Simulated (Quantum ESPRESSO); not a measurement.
**BaO: equation of state with rev-vdW-DF2**

BaO:

```xyz
2
Lattice="0.0000 2.7500 2.7500 2.7500 0.0000 2.7500 2.7500 2.7500 0.0000" Properties=species:S:1:pos:R:3 pbc="T T T"
Ba    0.0000    0.0000    0.0000
O     2.7500    2.7500    2.7500
```

```yaml
Program: Quantum ESPRESSO 7.5
Task: equation of state
Functional: rev-vdW-DF2
Potentials_or_basis: PseudoDojo 0.4.1 SR PBE standard
Cutoff: 1143 eV
Density_cutoff: 4572 eV
k_mesh: 8 × 8 × 8
Occupations: fermi-dirac, width 0.05 eV
Spin: no spin polarisation
```

```json
{"Equilibrium volume": "21.37 Å³/atom", "Bulk modulus": "74 GPa", "Pressure derivative of the bulk modulus": "4.6"}
```

Energy against volume, from the lowest point:
```
volume (Å³/atom)  energy (meV/atom)
          19.549              42.09
          19.965              23.99
          20.381              11.31
          20.797               3.49
          21.213               0.00
          21.629               0.41
          22.045               4.31
```

All runs of the series together: 9.4 min on 1 thread of Arm Neoverse V2 (shared host).

Caveat: the potentials were made for another functional, which shifts forces and pressure; this release of the barium file is off. Zero-point motion and thermal expansion aren't in these numbers.
